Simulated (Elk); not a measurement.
## Bands of VRu

```
V Ru
1.0
     2.96000    0.00000    0.00000
     0.00000    2.96000    0.00000
     0.00000    0.00000    3.09000
V Ru
1 1
Direct
  0.50000 0.50000 0.50000
  0.00000 0.00000 0.00000
```

Atoms are numbered in the order listed.

The cell comes from COD entry 1527436, which wasn't checked; take it as a given geometry.

Runs of this kind can end on a higher state of the open shell or of the magnetic order, so this needn't be the ground state of the method.

Method: Elk 11.2.3 with local patches, DFT, PBE, all-electron APW+lo, Dirac cores, scalar-relativistic bands with second-variational spin-orbit coupling.

Settings: a Γ-centred 11×11×11 k mesh, Fermi–Dirac smearing of 0.0544 eV, R·Kmax = 8 on the mean sphere radius, lmax = 10, spin-polarised from start moments V1 up, magnetisation along z, ending with a spin moment of 0.39 μB in the cell; no run of a second program bears this one out, and levels, gaps and moments can depend on Elk's basis and start; second-variational spin–orbit splittings of p shells run somewhat low.

Points in fractions of the reciprocal vectors of this cell: Γ (0, 0, 0), X (0, 0.5, 0), M (0.5, 0.5, 0), Z (0, 0, 0.5), R (0, 0.5, 0.5), A (0.5, 0.5, 0.5). The path joins them by straight lines in the order Γ–X–M–Γ–Z–R–A–Z–X; legs that retrace an earlier one aren't tabulated. Energies are in eV from the Fermi level.

Task: Metal or insulator at this level of theory?

Result: No gap opens: metallic or semimetallic.

Task: Tabulate bands 28 to 33, counted from the lowest band of the run, along the path.

Result: 
| k (1/Å) | point | band 28 | band 29 | band 30 | band 31 | band 32 | band 33 |
| --- | --- | --- | --- | --- | --- | --- | --- |
| 0.00 | Γ | -1.72 | 0.36 | 0.57 | 0.77 | 0.96 | 2.05 |
| 0.35 |  | -1.83 | 0.13 | 0.33 | 0.73 | 0.93 | 1.20 |
| 0.71 |  | -1.35 | -0.98 | -0.78 | -0.15 | 0.06 | 0.19 |
| 1.06 | X | -1.62 | -0.92 | -0.89 | -0.72 | -0.46 | -0.35 |
| 1.42 |  | -2.01 | -0.49 | -0.35 | -0.15 | 0.13 | 0.90 |
| 1.77 |  | -0.49 | 0.34 | 0.52 | 0.68 | 0.87 | 2.06 |
| 2.12 | M | 0.73 | 0.93 | 1.02 | 1.08 | 1.14 | 1.22 |
| 2.50 |  | -0.74 | 0.24 | 0.47 | 0.79 | 0.96 | 0.99 |
| 2.87 |  | -1.98 | -0.11 | 0.15 | 0.19 | 0.44 | 0.52 |
| 3.25 |  | -1.72 | 0.41 | 0.51 | 0.63 | 0.70 | 0.81 |
| 3.62 | Γ | -1.72 | 0.36 | 0.57 | 0.77 | 0.96 | 2.05 |
| 3.96 |  | -1.54 | -0.10 | 0.11 | 0.87 | 1.05 | 1.35 |
| 4.30 |  | -1.10 | -1.08 | -0.95 | 0.15 | 0.23 | 0.47 |
| 4.64 | Z | -1.73 | -0.71 | -0.68 | -0.42 | -0.36 | -0.05 |
| 4.91 |  | -1.64 | -1.02 | -0.86 | -0.36 | -0.06 | 0.66 |
| 5.17 |  | -1.57 | -0.27 | -0.15 | -0.04 | 0.06 | 1.66 |
| 5.44 |  | -0.28 | -0.13 | 0.03 | 0.42 | 0.64 | 1.60 |
| 5.70 | R | 0.50 | 0.59 | 0.62 | 0.62 | 0.83 | 0.83 |
| 6.06 |  | -0.37 | -0.08 | -0.02 | 0.45 | 0.56 | 0.79 |
| 6.41 |  | -1.51 | 0.08 | 0.11 | 0.51 | 0.59 | 1.19 |
| 6.76 | A | -1.85 | 0.16 | 0.17 | 0.50 | 0.51 | 1.37 |
| 7.06 |  | -1.88 | 0.12 | 0.15 | 0.51 | 0.60 | 1.30 |
| 7.36 |  | -1.59 | 0.16 | 0.23 | 0.40 | 0.61 | 0.90 |
| 7.66 |  | -1.67 | 0.07 | 0.09 | 0.27 | 0.39 | 0.40 |
| 7.96 |  | -1.79 | -0.96 | -0.79 | -0.24 | 0.11 | 0.46 |
| 8.26 | Z | -1.73 | -0.71 | -0.68 | -0.42 | -0.36 | -0.05 |
| 8.63 |  | -1.42 | -0.86 | -0.68 | -0.21 | 0.11 | 0.24 |
| 9.00 |  | -1.68 | -0.23 | 0.05 | 0.06 | 0.28 | 0.32 |
| 9.37 |  | -1.56 | -0.85 | -0.67 | -0.39 | -0.07 | 0.13 |
| 9.73 | X | -1.62 | -0.92 | -0.89 | -0.72 | -0.46 | -0.35 |

The Elk run behind this (2 atoms in its input) needed 12 min of wall time on one thread (processor not recorded).
